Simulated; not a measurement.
Formation energy of NbB2

The computed numbers are results of r²SCAN, scalar-relativistic (no spin polarisation) in a plane-wave PAW code at 500 eV, Γ-centred 12×12×10 mesh, 0.05 eV Gaussian smearing; PAW files: the program's generated set soft_2.

The chain of runs began from a cell as deposited in COD, expanded in volume.

Symmetry: P6/mmm, No. 191, hexagonal system. The conventional cell has a = 3.101 Å, b = 3.101 Å, c = 3.325 Å, α = 90.00°, β = 90.00°, γ = 120.00°. Around Nb (site symmetry 6/mmm) lie 12 B at 2.44 Å. B (site symmetry -6m2) has 3 B at 1.79 Å as nearest neighbours. (Neighbours are counted to 15 % beyond the shortest distance.)

The elements were computed in their standard states with the same datasets, cutoff and functional. Absolute energies hang on the potentials; compare differences alone.

Energy of the relaxed cell (3 atoms, smearing extrapolated to zero): -4879.003 eV. Elements, in eV/atom: Nb -4563.629, B -156.554.

Question: What is the formation energy?

Answer: [-4879.003 − (1 × -4563.629 + 2 × -156.554)] / 3 = -0.76 eV/atom, or -73 kJ per mole of atoms.

The value is for 0 K, without zero-point energy. A negative value shows stability against the elements alone, not against other compounds or structures.

With 19 valence electrons in the calculation's cell and no magnetic order, the bands, two electrons each, can't all be full or empty: band theory demands a metal. (Only strong correlation, outside this picture, could make a Mott insulator of it.)

Spin polarisation wasn't tried.

Time and hardware: the r2SCAN single point behind this (3 atoms in its input) took 9.2 s (wall time) on 4 threads of Arm Neoverse V2, with a peak memory of 0.43 GiB. The command was `dft run input.yaml --threads 4 --pin off --max-ram 7168MiB --backend cpu --events-out ev --progress --plain --runs-dir out`. The host was shared with other jobs. The program was a development build.
